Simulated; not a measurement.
Input file:

```yaml
crystal:
  lattice:
    - [5.7729299511, 0.0, 0.0]
    - [-2.8864649755, 4.9995039919, 0.0]
    - [0.0, 0.0, 26.6911234734]
  atoms:
    - { symbol: Ti, position: [0.3333333333, 0.1666666667, 0.3184579326] }
    - { symbol: Ti, position: [0.3333333333, 0.6666666667, 0.3184579326] }
    - { symbol: Ti, position: [0.8333333333, 0.1666666667, 0.3184579326] }
    - { symbol: Ti, position: [0.8333333333, 0.6666666667, 0.3184579326] }
    - { symbol: Ti, position: [0.1666666667, 0.3333333333, 0.4041433913] }
    - { symbol: Ti, position: [0.1666666667, 0.8333333333, 0.4041433913] }
    - { symbol: Ti, position: [0.6666666667, 0.3333333333, 0.4041433913] }
    - { symbol: Ti, position: [0.6666666667, 0.8333333333, 0.4041433913] }
    - { symbol: Ti, position: [0.3333333333, 0.1666666667, 0.4931873782] }
    - { symbol: Ti, position: [0.3333333333, 0.6666666667, 0.4931873782] }
    - { symbol: Ti, position: [0.8333333333, 0.1666666667, 0.4931873782] }
    - { symbol: Ti, position: [0.8333333333, 0.6666666667, 0.4931873782] }
    - { symbol: Ti, position: [0.1666666667, 0.3333333333, 0.5743633384] }
    - { symbol: Ti, position: [0.1666666667, 0.8333333333, 0.5743633384] }
    - { symbol: Ti, position: [0.6666666667, 0.3333333333, 0.5743633384] }
    - { symbol: Ti, position: [0.6666666667, 0.8333333333, 0.5743633384] }
    - { symbol: Al, position: [0.0, 0.0, 0.6597849956] }
    - { symbol: F, position: [-0.1730222492, 0.1123877919, 0.6908814761] }
    - { symbol: F, position: [0.1730222492, -0.1123877919, 0.6908814761] }
basis:
  ecutwfc: 420
kpoints:
  mp_grid: { grid: [6, 6, 1] }
hamiltonian:
  xc: pbe
  dispersion: d3bj
scf:
  occupations: { method: gaussian, width: 0.1 }
output:
  forces: true
  eigenvalues: true
relax:
  adjacent_minimum: "off"
  f_tol: 0.03
  max_steps: 70
  constraints: [{ sites: [0, 1, 2, 3, 4, 5, 6, 7] }]
efield:
  axis: 3
  dipole_correction: true
  ramp_width: 0.04
```

Launched with
```bash
dft run input.yaml --threads 4 --pin off --max-ram 10240MiB --backend cpu --events-out ev --progress --plain --runs-dir out
```

The calculation used an electronic-structure code, DFT PBE+D3(BJ), scalar-relativistic, plane waves, PAW.

Part of what the program printed, abridged (final results; tables in files aren't shown):

```
SCF converged after 7 iterations
Free energy (F): -42153.163487 eV
Harris-Foulkes:  -42153.163487 eV  (|F-HF|=7.80e-8)
Internal energy: -42153.025980 eV  (E = F + TS)
E sigma→0 (E₀):  -42153.094733 eV
Entropy (-TS):   -0.137508 eV (-7.237 meV/atom)
Fermi energy:    1.962244 eV
Dipole field:    D = -0.063817 V/Å  (p = -0.271686 e·Å, saw-weighted, corrected)
Work function:   Φ+ = 6.2488 eV   Φ− = 4.5455 eV
Levels:          The Fermi level and band energies are counted from a zero that moves with the ramp; work functions are not
--- Per-component energies (eV) ---
  E_band       = -4829.495010
  E_kinetic    = 4797.228593
  E_local      = -239748.719486  (includes V_loc(G=0)·N_el)
  E_nonlocal   = 293.032039
  E_hartree    = 117448.035331
  E_xc         = -1753.963399
  E_vxc        = -2177.857231  (∫ρ·V_xc dr)
  E_paw        = -17633.474383  (= ΣΔE_a)
  E_vpaw       = -2876.093713  (= ΣTr[D̂ρ^β])
  E_aug_tail   = 0.006019  (compensation charges beyond the density's cutoff)
  E_efield     = 0.008669  (sawtooth field / dipole correction)
  E_vefield    = -13.149974  (∫n·V_field dr)
  E_ewald      = 94452.735170
  E_disp       = -7.914533  (pairwise vdW)
  E_smearing   = -0.137508  (= −TS)
--- Forces (eV/Å), atoms counted from 1 ---
  atom   1  Ti    -0.02037330    -0.02796643     0.48832059
  atom   2  Ti     0.04015410     0.01822138     0.46366363
  atom   3  Ti     0.01777106    -0.06095690     0.42283441
  atom   4  Ti    -0.04739748     0.03590801     0.47674464
  atom   5  Ti     0.12958648     0.00069199    -0.59237440
  atom   6  Ti    -0.02974065     0.06531523    -0.09327039
  atom   7  Ti    -0.10336017     0.05531069    -0.54075487
  atom   8  Ti     0.00717862    -0.07221652    -0.62491370
  atom   9  Ti     0.00001634    -0.00214526    -0.00058659
  atom  10  Ti     0.00372542    -0.00415628    -0.00498910
  atom  11  Ti     0.00056764     0.00013080     0.00232996
  atom  12  Ti    -0.00539216    -0.00279239     0.00081692
  atom  13  Ti     0.00820672    -0.00301075    -0.00030876
  atom  14  Ti     0.00298277     0.00206649    -0.00643792
  atom  15  Ti    -0.01015224    -0.00132513     0.00279394
  atom  16  Ti     0.00260156    -0.00183871     0.00899080
  atom  17  Al     0.01414543    -0.00437833     0.00023483
  atom  18  F      0.00772047     0.00023562    -0.00883748
  atom  19  F     -0.01823109     0.00298365     0.00571482
--- Band table (eV; the first three rows and the last of 20) ---
  k-point 0: bands = ["-55.1779", "-54.8737", "-54.8162", "-54.7843", "-54.7766", "-54.7715", "-54.6977", "-54.6547", "-54.5930", "-54.5673", "-54.5584", "-54.5523", "-54.5313", "-54.4842", "-54.4589", "-54.3057", "-31.6692", "-31.4791", "-31.4319", "-31.3790", "-31.3752", "-31.3697", "-31.3613", "-31.3071", "-31.2929", "-31.2859", "-31.2804", "-31.2588", "-31.2318", "-31.1873", "-31.0809", "-31.0723", "-31.0595", "-31.0454", "-31.0155", "-31.0039", "-30.9480", "-30.9394", "-30.9349", "-30.9323", "-30.9321", "-30.8594", "-30.8347", "-30.8172", "-30.7996", "-30.7988", "-30.7867", "-30.7664", "-30.7500", "-30.7377", "-30.7247", "-30.7240", "-30.7124", "-30.6946", "-30.6688", "-30.6512", "-30.6 ...
  k-point 1: bands = ["-55.1774", "-54.8674", "-54.8160", "-54.7882", "-54.7766", "-54.7742", "-54.6968", "-54.6493", "-54.5909", "-54.5683", "-54.5637", "-54.5523", "-54.5317", "-54.4842", "-54.4618", "-54.3055", "-31.6694", "-31.4581", "-31.4217", "-31.3557", "-31.3551", "-31.3502", "-31.3394", "-31.2978", "-31.2779", "-31.2695", "-31.2653", "-31.2478", "-31.2219", "-31.1684", "-31.0848", "-31.0714", "-31.0532", "-31.0381", "-31.0146", "-31.0025", "-30.9590", "-30.9565", "-30.9487", "-30.9303", "-30.9243", "-30.8611", "-30.8409", "-30.8359", "-30.8210", "-30.8085", "-30.7923", "-30.7760", "-30.7603", "-30.7434", "-30.7358", "-30.7194", "-30.7162", "-30.6993", "-30.6729", "-30.6640", "-30.6 ...
  k-point 2: bands = ["-55.1765", "-54.8501", "-54.8156", "-54.8033", "-54.7767", "-54.7765", "-54.6952", "-54.6339", "-54.5896", "-54.5795", "-54.5658", "-54.5524", "-54.5331", "-54.4841", "-54.4677", "-54.3052", "-31.6696", "-31.4102", "-31.3975", "-31.3203", "-31.3072", "-31.3057", "-31.2831", "-31.2658", "-31.2484", "-31.2402", "-31.2300", "-31.2183", "-31.2048", "-31.1331", "-31.0956", "-31.0726", "-31.0453", "-31.0197", "-31.0120", "-30.9970", "-30.9868", "-30.9771", "-30.9576", "-30.9272", "-30.9026", "-30.9000", "-30.8758", "-30.8654", "-30.8332", "-30.8318", "-30.8214", "-30.7939", "-30.7729", "-30.7664", "-30.7528", "-30.7375", "-30.7257", "-30.7077", "-30.6991", "-30.6884", "-30.6 ...
  k-point 19: bands = ["-55.1767", "-54.8310", "-54.8211", "-54.8088", "-54.7820", "-54.7726", "-54.7031", "-54.6153", "-54.6075", "-54.5797", "-54.5595", "-54.5577", "-54.5181", "-54.5062", "-54.4617", "-54.3045", "-31.6701", "-31.4386", "-31.3686", "-31.2984", "-31.2796", "-31.2737", "-31.2650", "-31.2639", "-31.2152", "-31.2128", "-31.2051", "-31.1504", "-31.1316", "-31.1099", "-31.1022", "-31.0784", "-31.0639", "-31.0596", "-31.0155", "-31.0108", "-30.9911", "-30.9766", "-30.9688", "-30.9344", "-30.9237", "-30.8929", "-30.8728", "-30.8677", "-30.8629", "-30.8602", "-30.8551", "-30.8207", "-30.8071", "-30.7958", "-30.7787", "-30.7406", "-30.7095", "-30.7009", "-30.6988", "-30.6913", "-30. ...
--- Relaxed structure (16 steps of the walk, 16 accepted, 0 SCFs on fresh bases) ---
  F+E_penalty+E_count = -42153.16348718 eV   max|allowed force component| = 1.823e-2 eV/Å
  atoms:
    - { symbol: Ti, position: [0.33333333, 0.16666666, 0.31845793] }
    - { symbol: Ti, position: [0.33333333, 0.6666666667, 0.31845793] }
    - { symbol: Ti, position: [0.83333333, 0.16666666, 0.31845793] }
    - { symbol: Ti, position: [0.83333333, 0.6666666667, 0.31845793] }
    - { symbol: Ti, position: [0.1666666667, 0.33333333, 0.4041433913] }
    - { symbol: Ti, position: [0.16666666, 0.8333333333, 0.4041433913] }
    - { symbol: Ti, position: [0.6666666667, 0.33333333, 0.4041433913] }
    - { symbol: Ti, position: [0.6666666667, 0.8333333333, 0.4041433913] }
    - { symbol: Ti, position: [0.33157496, 0.15641261, 0.49734184] }
    - { symbol: Ti, position: [0.31870515, 0.66136083, 0.49225767] }
    - { symbol: Ti, position: [0.83536080, 0.17016434, 0.48879811] }
    - { symbol: Ti, position: [0.84207088, 0.66331000, 0.49297050] }
    - { symbol: Ti, position: [0.15363028, 0.33096015, 0.57465464] }
    - { symbol: Ti, position: [0.17801519, 0.82650880, 0.59310220] }
    - { symbol: Ti, position: [0.68784395, 0.33806254, 0.57728158] }
    - { symbol: Ti, position: [0.67097637, 0.84198821, 0.56722501] }
    - { symbol: Al, position: [-0.16059289, -0.07749291, 0.65930065] }
    - { symbol: F, position: [-0.24637880, -0.04896150, 0.71719178] }
    - { symbol: F, position: [0.13565568, -0.12055362, 0.66558094] }
```

The relaxation met its thresholds.

It took 19 min on 4 threads of Arm Neoverse V1 (shared host), peak memory 3 GiB.

Spin polarisation was left out, and a magnetic state may lie lower.